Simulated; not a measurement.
**MgTe: the effect of functional**

The system is MgTe.

```xyz
4
Lattice="4.4897 0.0000 0.0000 -2.2448 3.8882 0.0000 0.0000 0.0000 7.2808" Properties=species:S:1:pos:R:3 pbc="T T T"
Te    2.2448    1.2961    6.4435
Te    0.0000    2.5921    2.8031
Mg    2.2448    1.2961    3.6404
Mg    0.0000    2.5921    0.0000
```

The cell isn't the ideal one: volume scaled by 0.98.

Alike in all runs:

- Program: an electronic-structure code
- Task: single point
- Potentials or basis: built-in PAW
- k mesh: 7 × 7 × 4
- Occupations: fermi-dirac, width 0.05 eV
- Spin: no spin polarisation

```tsv
functional	cutoff	gap on the mesh (eV)	pressure (GPa)	largest force (eV/Å)
PBEsol	420 eV (not typed: the program's choice for these potentials)	2.52	2.0	0.24
r2SCAN	500 eV (not typed: the program's choice for these potentials)	?	?	?
LDA	420 eV (not typed: the program's choice for these potentials)	2.41	0.7	0.23
```

Question: What does the run with functional r2SCAN give?

Answer: gap on the mesh 3.38 eV; pressure 2.7 GPa; largest force 0.25 eV/Å.

Caveats: odd divisions of the mesh miss points on the zone boundary, where band edges often lie, so the gap on the mesh can be too wide; spin-orbit coupling is left out, which moves the levels of the heavy elements; the PAW data sets come from PBE, with cores solved anew for the run's functional, which leaves a small shift of forces and pressure.

A k mesh can miss the band edges.

Runs at the PBE level aren't shown here.

Wall times with 4 atoms in the input: LDA single point, 6.9 s; PBEsol single point, 7 s; r2SCAN single point, 18 s. They ran on one thread of Intel Xeon at 2.3 GHz. Launch command: `dft run input.yaml --threads 1 --pin off --max-ram 3584MiB --backend cpu --events-out ev --progress --plain --runs-dir out`. This isn't a like-for-like benchmark. The hosts were shared, and the program was a development build.
